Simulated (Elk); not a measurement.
An Elk run on YN with settings drawn from a wide range, so not all are converged; totals and levels move with the basis, and no second program has checked them. The calculation used Elk 11.2.3 with local patches, DFT, Wu-Cohen GGA, all-electron APW+lo, Dirac cores, scalar-relativistic bands. Elk's input is in atomic units.

Command: `OMP_NUM_THREADS=1 elk` The run took about 69 s on 1 thread of a shared machine.

```
tasks
  0
  110
  115

xctype
  26

rgkmax
  7.5

gmaxvr
  12

lmaxapw
  12

lmaxo
  8

lmaxi
  4

nrmtscf
  2.5

nempty
  8

epspot
  1e-05

epsengy
  1e-05

maxscl
  60

swidth
  0.0005

stype
  0

lradstp
  2

mixtype
  3

hmaxvr
  4

tforce
  .true.

sppath
  './'

avec
  0.00000000000 4.65737410915 4.65737410915
  4.65737410915 0.00000000000 4.65737410915
  4.65737410915 4.65737410915 0.00000000000

atoms
  2
  'Y.in'
  1
  0.000000000000 0.000000000000 0.000000000000   0.000 0.000 0.000
  'N.in'
  1
  0.500000000000 0.500000000000 0.500000000000   0.000 0.000 0.000

ngridk
  6 6 6
```

Muffin-tin radii in the species files: Y 2.26, N 1.57 bohr.

Structure from Materials Project entry mp-2114 (possibly hypothetical), not relaxed further. The listed cell was then made from it by scaling, straining or moving an atom.

Q: What does the run give?

A: It converged; total energy -3439.9345 Ha, charge error 0.0001 e; sphere charges Y1 36.18, N2 5.76 e; gap 0.14 eV (so small a gap may close at points that the mesh and path miss); Y1 core levels 1s 16849.9, 2s 2302.2, 2p1/2 2101.5, 2p3/2 2024.7, 3s 361.1, 3p1/2 287.2, 3p3/2 275.2, 3d3/2 145.0, 3d5/2 142.9 eV below the valence-band top; 19 SCF iterations.
